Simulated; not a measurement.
# TiPd under changes of volume

One of the cells (16.079 Å³/atom); the others are scaled copies at fixed shape and fractional positions:

```
Pd Ti
1.0
     3.18000    0.00000    0.00000
     0.00000    3.18000    0.00000
     0.00000    0.00000    3.18000
Pd Ti
1 1
Direct
  0.00000 0.00000 0.00000
  0.50000 0.50000 0.50000
```

* Program: an electronic-structure code
* Functional: LDA
* Potentials or basis: built-in PAW
* Cutoff: 420 eV (not typed: the program's choice for these potentials)
* k mesh: 8 × 8 × 8
* Occupations: fermi-dirac, width 0.05 eV
* Spin: no spin polarisation

| volume (Å³/atom) | energy over the lowest point (meV/atom) | pressure (GPa) |
| --- | --- | --- |
| 15.114 | 0.00 | -2.1 |
| 15.436 | 7.91 | -5.6 |
| 15.757 | 22.47 | -8.8 |
| 16.079 | 42.92 | -11.5 |
| 16.400 | 68.58 | -13.9 |
| 16.722 | ? | ? |
| 17.043 | 133.25 | -18.0 |

**Question.** What does the run at 16.722 Å³/atom give?

**Answer.** Energy over the lowest point 98.87 meV/atom; pressure -16.1 GPa.

Worked out: A Birch-Murnaghan fit of order 3 (a polynomial in V^(-2/3)) to the other rows has its minimum at 14.94 Å³/atom, just outside them, with B0 = V·E''(V) = 186 GPa and B' = 4.6. It gives 98.92 meV/atom at 16.722 Å³/atom, against the run's 98.87, and -dE/dV = -16.2 GPa, against -16.1.

Energies are extrapolated to zero smearing.

Caveats: the PAW data sets come from PBE, with cores solved anew for the run's functional, which leaves a small shift of forces and pressure.

Timing: 7 timed runs behind this (LDA single point; inputs of 2 atoms) took 3.7 to 5.6 s of wall time each (median 4.7 s), on 2 threads of Intel Xeon at 2.5 GHz (Skylake/Cascade Lake). Launch command: `dft run input.yaml --threads 2 --pin off --max-ram 5632MiB --backend cpu --events-out ev --progress --plain --runs-dir out`. The hosts were shared, and the program was a development build.
